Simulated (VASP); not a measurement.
# CoSbS (Pmn2_1) in VASP: single point with PBE

Aim: the single point of CoSbS with PBE.

Program: VASP 6.6.1. These are calculated values, not measurements. Logs are shortened: lines on timing, memory, paths and dates and some standing lists are left out, and cuts for length are marked.

### 1 Starting point

It takes space group Pmn2_1 (No. 31, orthorhombic). Conventional cell: a = 3.640 Å, b = 4.866 Å, c = 5.839 Å, α = 90.00°, β = 90.00°, γ = 90.00°. Co (site symmetry m) has 3 S at 2.28 to 2.35 Å and 3 Sb at 2.49 to 2.50 Å as nearest neighbours. Sb (site symmetry m) is surrounded by 3 Co at 2.49 to 2.50 Å and 1 S at 2.58 Å. Around S (site symmetry m) lie 3 Co at 2.28 to 2.35 Å and 1 Sb at 2.58 Å.

Measurements of this composition are mostly on another form, of space group No. 61.

### 2 Single point, PBE

INCAR

```
SYSTEM = CoSbS
PREC = Accurate ; ENCUT = 520
EDIFF = 1E-7 ; ISMEAR = 0
SIGMA = 0.1 ; LREAL = .False.
LASPH = .True. ; NELM = 100
ALGO = Fast ; ISIF = 2
LWAVE = .False. ; LCHARG = .False.
GGA = PE ; NBANDS = 29
```

KPOINTS

```
regular mesh
0
Gamma
  10 8 6
  0 0 0
```

POSCAR

```
CoSbS
1.0
    3.6401939753      0.0000000000      0.0000000000
    0.0000000000      4.8660180833      0.0000000000
    0.0000000000      0.0000000000      5.8386740216
Co Sb S
2 2 2
Direct
    0.0000000000      0.2839646872     -0.0008732846
    0.5000000000      0.7160353128      0.4991267154
    0.0000000000      0.0350486616      0.3720741123
    0.5000000000      0.9649513384      0.8720741123
    0.0000000000      0.4592860193      0.6364991723
    0.5000000000      0.5407139807      0.1364991723
```

Potentials or basis: VASP PAW PBE potentials, release 64 (Co, Sb, S).

Started as:

```console
cat potpaw_PBE.64/Co/POTCAR potpaw_PBE.64/Sb/POTCAR potpaw_PBE.64/S/POTCAR > POTCAR
mpirun -np 1 vasp_std > vasp.out
```

OUTCAR:

```text
SYSTEM = CoSbS
   PREC = Accurate
   ENCUT = 520
   EDIFF = 1E-7
   ISMEAR = 0
   LREAL = .False.
   LASPH = .True.
   NELM = 100
   ISIF = 2
   GGA = PE

 ion  position               nearest neighbor table
   1  0.000  0.284  0.999-   5 2.28   6 2.35   6 2.35   3 2.49   4 2.50   4 2.50
   2  0.500  0.716  0.499-   6 2.28   5 2.35   5 2.35   4 2.49   3 2.50   3 2.50
   3  0.000  0.035  0.372-   1 2.49   2 2.50   2 2.50   5 2.58   5 3.20   4 3.46   4 3.46   4 3.46
                             4 3.46
   4  0.500  0.965  0.872-   2 2.49   1 2.50   1 2.50   6 2.58   6 3.20   3 3.46   3 3.46   3 3.46
                             3 3.46
   5  0.000  0.459  0.636-   1 2.28   2 2.35   2 2.35   3 2.58   3 3.20
   6  0.500  0.541  0.136-   2 2.28   1 2.35   1 2.35   4 2.58   4 3.20

  LATTYP: Found a simple orthorhombic cell.
 ALAT       =     3.6401939753
 B/A-ratio  =     1.3367469196
 C/A-ratio  =     1.6039458505

  Lattice vectors:

 A1 = (   3.6401939753,   0.0000000000,   0.0000000000)
 A2 = (   0.0000000000,   4.8660180833,   0.0000000000)
 A3 = (   0.0000000000,   0.0000000000,   5.8386740216)

Analysis of symmetry for initial positions (statically):
=====================================================================
 Subroutine PRICEL returns:
 Original cell was already a primitive cell.

 Routine SETGRP: Setting up the symmetry group for a
 simple orthorhombic supercell.

 Subroutine GETGRP returns: Found  4 space group operations
 (whereof  2 operations were pure point group operations)
 out of a pool of  8 trial point group operations.

The static configuration has the point symmetry C_1h.
 The point group associated with its full space group is C_2v.

Analysis of symmetry for dynamics (positions and initial velocities):
=====================================================================
 Subroutine PRICEL returns:
 Original cell was already a primitive cell.

 Routine SETGRP: Setting up the symmetry group for a
 simple orthorhombic supercell.

 Subroutine GETGRP returns: Found  4 space group operations
 (whereof  2 operations were pure point group operations)
 out of a pool of  8 trial point group operations.

The dynamic configuration has the point symmetry C_1h.
 The point group associated with its full space group is C_2v.

 Subroutine INISYM returns: Found  4 space group operations
 (whereof  2 operations are pure point group operations),
 and found     1 'primitive' translations

----------------------------------------------------------------------------------------

                                     Primitive cell

  volume of cell :     103.4219

  direct lattice vectors                    reciprocal lattice vectors
     3.640193975  0.000000000  0.000000000     0.274710635  0.000000000  0.000000000
     0.000000000  4.866018083  0.000000000     0.000000000  0.205506840  0.000000000
     0.000000000  0.000000000  5.838674022     0.000000000  0.000000000  0.171271764

  length of vectors
     3.640193975  4.866018083  5.838674022     0.274710635  0.205506840  0.171271764

  position of ions in fractional coordinates (direct lattice)
     0.000000000  0.283964687  0.999126715
     0.500000000  0.716035313  0.499126715
     0.000000000  0.035048662  0.372074112
     0.500000000  0.964951338  0.872074112
     0.000000000  0.459286019  0.636499172
     0.500000000  0.540713981  0.136499172

  ion indices of the primitive-cell ions
   primitive index   ion index
                 1           1
                 2           2
                 3           3
                 4           4
                 5           5
                 6           6

----------------------------------------------------------------------------------------

 KPOINTS: regular mesh

Automatic generation of k-mesh.
 Grid dimensions read from file:
 generate k-points for:   10    8    6

 Generating k-lattice:

  Cartesian coordinates                     Fractional coordinates (reciprocal lattice)
     0.027471064  0.000000000  0.000000000     0.100000000  0.000000000  0.000000000
     0.000000000  0.025688355  0.000000000     0.000000000  0.125000000  0.000000000
     0.000000000  0.000000000  0.028545294     0.000000000  0.000000000  0.166666667

  Length of vectors
     0.027471064  0.025688355  0.028545294

  Shift w.r.t. Gamma in fractional coordinates (k-lattice)
     0.000000000  0.000000000  0.000000000

 Subroutine IBZKPT returns following result:
 ===========================================

 Found    120 irreducible k-points:

 Following reciprocal coordinates:
            Coordinates               Weight
  0.000000  0.000000  0.000000      1.000000
  0.100000  0.000000  0.000000      2.000000
  0.200000  0.000000  0.000000      2.000000
  0.300000  0.000000  0.000000      2.000000
  0.400000  0.000000  0.000000      2.000000
  0.500000  0.000000  0.000000      1.000000
[... 16 lines left out ...]
  0.400000  0.375000  0.000000      4.000000
  0.500000  0.375000  0.000000      2.000000
 [... further k-points ...]
   k-points           NKPTS =    120   k-points in BZ     NKDIM =    120   number of bands    NBANDS=     29
   number of dos      NEDOS =    301   number of ions     NIONS =      6
   total plane-waves  NPLWV =  48384
   dimension x,y,z NGX =    28 NGY =   36 NGZ =   48
   dimension x,y,z NGXF=    56 NGYF=   72 NGZF=   96
   ions per type =               2   2   2
   NGX,Y,Z   is equivalent  to a cutoff of  12.79, 12.30, 13.67 a.u.
   NGXF,Y,Z  is equivalent  to a cutoff of  25.57, 24.60, 27.33 a.u.
 SYSTEM =  CoSbS
   PREC   = accura    normal or accurate (medium, high low for compatibility)
   ISTART =      0    job   : 0-new  1-cont  2-samecut
   ICHARG =      2    charge: 1-file 2-atom 10-const
   ISPIN  =      1    spin polarized calculation?
   LNONCOLLINEAR =      F non collinear calculations
   LSORBIT =      F    spin-orbit coupling
   LASPH  =      T    aspherical Exc in radial PAW
   ENCUT  =  520.0 eV  38.22 Ry    6.18 a.u.   6.77  9.05 10.86*2*pi/ulx,y,z
   NELM   =    100;   NELMIN=  2; NELMDL= -5     # of ELM steps
   EDIFF  = 0.1E-06   stopping-criterion for ELM
   LREAL  =      F    real-space projection
   EDIFFG = 0.1E-05   stopping-criterion for IOM
   NSW    =      0    number of steps for IOM
   IBRION =     -1    ionic relax: 0-MD 1-quasi-New 2-CG
   NFREE  =      0    steps in history (QN), initial steepest desc. (CG)
   ISIF   =      2    stress and relaxation
   ISYM   =      2    0-nonsym 1-usesym 2-fastsym
   POTIM  = 0.5000    time-step for ionic-motion
   TEBEG  =    0.0;   TEEND  =   0.0 temperature during run
   PSTRESS=    0.0 pullay stress
   NELECT =      40.0000    total number of electrons
   NUPDOWN=      -1.0000    fix difference up-down
   EMIN   =  10.00;   EMAX   =-10.00  energy-range for DOS
   EFERMI =   0.00;   METHOD = LEGACY
   ISMEAR =     0;   SIGMA  =   0.10  broadening in eV -4-tet -1-fermi 0-gaus
   EFERMI_NEDOS =   21; number of points for ismear=-14 and -15
   IALGO  =     68    algorithm
   IMIX   =      4    mixing-type and parameters
     AMIX     =   0.40;   BMIX     =  1.00
     AMIX_MAG =   1.60;   BMIX_MAG =  1.00
  volume/ion in A,a.u.               =      17.24       116.32
  Fermi-wavevector in a.u.,A,eV,Ry     =   1.192772  2.254012 19.357068  1.422704
  Thomas-Fermi vector in A             =   2.328802
   LORBIT       =      0    0 simple, 1 ext, 2 COOP (PROOUT), +10 PAW based schemes
   GGA     = PE    functional components
   LHFCALC =     F    Hartree Fock is set to
   AEXX    =    0.0000 exact exchange contribution
   IVDW    =     0    specifies the selected vdW correction
   LEPSILON=     F    determine dielectric tensor
   LRPA    =     F    only Hartree local field effects (RPA)
 non-spin polarized calculation
 RMM-DIIS sequential band-by-band and
 Gauss-broadening in eV      SIGMA  =   0.10
  energy-cutoff  :      520.00
  volume of cell :      103.42
 maximum number of plane-waves:      2810
 NGX is ok and might be reduce to    28
   NGX = 13   NGY = 19   NGZ = 21

 number of electron      40.0000003 magnetization

 Free energy of the ion-electron system (eV)
  ---------------------------------------------------
  ext. energy  EPLUGINS =         0.00000000
  ---------------------------------------------------
  free energy    TOTEN  =       -32.75085550 eV

  energy without entropy =      -32.74553462  energy(sigma->0) =      -32.74819506

 E-fermi :   9.0386     XC(G=0): -11.1547

 val. band max:        9.0178656111   @ k =   0.5000   0.1250   0.5000
 cond. band min:       9.0399053412   @ k =   0.0000   0.2500   0.1667
 fundamental gap:      0.0220397301
 Fermi energy:         9.0385794836

 k-point     1 :       0.0000    0.0000    0.0000
  band No.  band energies     occupation
      1      -6.0402      2.00000
      2      -4.3705      2.00000
      3      -0.8113      2.00000
      4      -0.4334      2.00000
      5       2.2830      2.00000
      6       3.7782      2.00000
[... 21 lines left out ...]
     28      14.4012      0.00000
     29      15.7076      0.00000

 k-point     2 :       0.1000    0.0000    0.0000
  band No.  band energies     occupation
      1      -5.9675      2.00000
      2      -4.3584      2.00000
      3      -0.7709      2.00000
      4      -0.3690      2.00000
      5       2.3811      2.00000
      6       3.7504      2.00000
[... 21 lines left out ...]
     28      14.3922      0.00000
     29      14.9157      0.00000

 k-point     3 :       0.2000    0.0000    0.0000
  band No.  band energies     occupation
      1      -5.7586      2.00000
      2      -4.3384      2.00000
      3      -0.6562      2.00000
      4      -0.1997      2.00000
      5       2.6671      2.00000
      6       3.4978      2.00000
[... 21 lines left out ...]
     28      14.8461      0.00000
     29      14.9333      0.00000

 k-point     4 :       0.3000    0.0000    0.0000
  band No.  band energies     occupation
      1      -5.4421      2.00000
      2      -4.3572      2.00000
      3      -0.4858      2.00000
      4      -0.0133      2.00000
      5       3.0501      2.00000
      6       3.1174      2.00000
[... 21 lines left out ...]
     28      15.3108      0.00000
     29      15.6582      0.00000

 k-point     5 :       0.4000    0.0000    0.0000
  band No.  band energies     occupation
      1      -5.0713      2.00000
      2      -4.4745      2.00000
      3      -0.2851      2.00000
      4       0.0402      2.00000
      5       2.9287      2.00000
      6       3.6422      2.00000
[... 21 lines left out ...]
     28      14.3054      0.00000
     29      16.5238      0.00000
[... 510 lines left out ...]
     28      15.4504      0.00000
     29      16.0796      0.00000

 k-point    22 :       0.3000    0.3750    0.0000
  band No.  band energies     occupation
      1      -5.0930      2.00000
      2      -4.3093      2.00000
      3      -1.6853      2.00000
      4       0.2205      2.00000
      5       2.9653      2.00000
      6       3.3293      2.00000
[... 21 lines left out ...]
     28      15.8024      0.00000
     29      16.2485      0.00000

 k-point    23 :       0.4000    0.3750    0.0000
  band No.  band energies     occupation
      1      -4.8086      2.00000
      2      -4.3822      2.00000
      3      -1.1198      2.00000
      4      -0.0024      2.00000
      5       3.1739      2.00000
      6       3.5794      2.00000
[... 21 lines left out ...]
     28      15.9094      0.00000
     29      16.5974      0.00000

 k-point    24 :       0.5000    0.3750    0.0000
  band No.  band energies     occupation
      1      -4.5538      2.00000
      2      -4.5538      2.00000
      3      -0.5074      2.00000
      4      -0.5074      2.00000
      5       3.3260      2.00000
      6       3.3260      2.00000
[... 21 lines left out ...]
     28      15.8222      0.00000
     29      16.5710      0.00000

 [... further k-points ...]
[... 5 lines left out ...]
  --------------------------------------------------------------------------------------
  -------------------------------------------------------------------------------------
  Total       -0.1533232     -0.1964728     -0.1211919      0.0000000      0.0000000      0.0000000
  in kB       -2.3752314     -3.0436908     -1.8774640      0.0000000      0.0000000      0.0000000
  external PRESSURE =      -2.4321287 kB  Pullay stress =       0.0000000 kB

 VOLUME and BASIS-vectors are now :
 -----------------------------------------------------------------------------
  energy-cutoff  :      520.00
  volume of cell :      103.42
      direct lattice vectors                 reciprocal lattice vectors
     3.640193975  0.000000000  0.000000000     0.274710635  0.000000000  0.000000000
     0.000000000  4.866018083  0.000000000     0.000000000  0.205506840  0.000000000
     0.000000000  0.000000000  5.838674022     0.000000000  0.000000000  0.171271764

 POSITION                                       TOTAL-FORCE (eV/Angst)
 -----------------------------------------------------------------------------------
      0.00000      1.38178      5.83358         0.000000     -0.013279     -0.006123
      1.82010      3.48424      2.91424         0.000000      0.013279     -0.006123
      0.00000      0.17055      2.17242         0.000000     -0.001282     -0.002887
      1.82010      4.69547      5.09176         0.000000      0.001282     -0.002887
      0.00000      2.23489      3.71631         0.000000     -0.009082      0.009010
      1.82010      2.63112      0.79697         0.000000      0.009082      0.009010
 -----------------------------------------------------------------------------------
    total drift:                                0.000000     -0.000000     -0.000443

  FREE ENERGIE OF THE ION-ELECTRON SYSTEM (eV)
  ---------------------------------------------------
  free  energy   TOTEN  =       -32.7508554984 eV

  energy  without entropy=      -32.7455346210  energy(sigma->0) =      -32.74819506
```

Run time: 5.6 min. Hardware: 1 thread of Intel Xeon Platinum 8488C (Sapphire Rapids), shared host; peak memory 0.45 GiB.

What came out:

| Item | Value |
| --- | --- |
| Free energy | -32.7509 eV |
| Pressure | -0.2 GPa |
| Largest force | 0.015 eV/Å |
| Band gap on the k mesh | none (metal or under the smearing width) |

Forces in eV/Å, atoms in the order of the input:
```
Co   0.000 -0.013 -0.006
Co   0.000  0.013 -0.006
Sb   0.000 -0.001 -0.003
Sb   0.000  0.001 -0.003
S    0.000 -0.009  0.009
S    0.000  0.009  0.009
```

Stress tensor (GPa, compression positive):
```
-0.24  0.00  0.00
 0.00 -0.30  0.00
 0.00  0.00 -0.19
```

Caveat: the run has no spin polarisation.
